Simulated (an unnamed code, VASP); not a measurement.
One calculation of TiCo3, two programs

```
Ti Co
1.0
     3.61400    0.00000    0.00000
     0.00000    3.61400    0.00000
     0.00000    0.00000    3.61400
Ti Co
1 3
Direct
  0.00000 0.00000 0.00000
  0.00000 0.50000 0.50000
  0.50000 0.00000 0.50000
  0.50000 0.50000 0.00000
```

Alike in both runs: task single point; functional PBE; k mesh 9 × 9 × 9; occupations fermi-dirac, width 0.03 eV; collinear spin.

|  | VASP | unnamed code |
| --- | --- | --- |
| version | VASP 6.6.1 | unnamed code |
| potentials or method | VASP PAW PBE potentials, release 64 (Ti_sv, Co), cutoff 520 eV | all-electron LAPW, scalar-relativistic |

```tsv
	VASP	unnamed code	unnamed code less VASP
pressure (GPa)	-2.0	-1.5	+0.47
net moment per atom (μB)	0.67	0.67	+0.006
size of the moment on the site where the two differ most (μB)	1.08	1.11	+0.020
```

Site moments also hang on the region over which each program counts them. The unnamed code ran all-electron here, so the differences hold the error of VASP's frozen core and of both bases.
